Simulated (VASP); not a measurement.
VASP inputs for CsCl (strained database structure)

INCAR

```
ALGO = Normal
ISMEAR = 0
LASPH = .TRUE.
PREC = Accurate
SIGMA = 0.01
METAGGA = R2SCAN
NBANDS = 15
LREAL = .FALSE.
NSW = 0
ENCUT = 520
LWAVE = .FALSE.
ISIF = 2
LCHARG = .FALSE.
EDIFF = 1E-7
IBRION = -1
NELM = 120
```

KPOINTS

```
KPOINTS created by Atomic Simulation Environment
0
Gamma
6 6 6
0 0 0
```

KPOINTS_OPT

```
special points
4
Reciprocal
0.0000000000 0.0000000000 0.0000000000 1
0.0000000000 0.5000000000 0.0000000000 1
0.5000000000 0.5000000000 0.0000000000 1
0.5000000000 0.5000000000 0.5000000000 1
```

POSCAR

```
Cs Cl
 1.0000000000000000
     4.1368323993000002    0.0000000000000000    0.0000000000000000
     0.0000000000000000    3.9109613503000000    0.0000000000000000
     0.0000000000000000    0.0000000000000000    4.1368323993000002
 Cs  Cl
   1   1
Cartesian
  0.0000000000000000  0.0000000000000000  0.0000000000000000
  2.0684161996500001  1.9554806751500005  2.0684161996500001
```

VASP ran with the recommended PBE PAW datasets (16 valence electrons in the cell).

Q: Predict the results.

A: gap between bands v and c 5.63 eV; least direct gap 5.63 eV; pressure 1.3 GPa.

Band v is the last that the valence electrons fill when counted band by band, and c is the next. Levels in eV from the top of v:

```
point    v−1      v     c   c+1
    Γ  -0.19   0.00  5.63  5.76
    X  -0.47  -0.47  6.96  8.68
    M  -0.56  -0.28  6.37  6.51
    R  -1.33  -1.33  9.01  9.01
```

The r2SCAN single point behind this (2 atoms in its input) took 79 s of wall time on one MPI rank of Intel Xeon Platinum 8488C. Launch command: `mpirun -np 1 vasp_std`. The host was shared, so the time is rough.
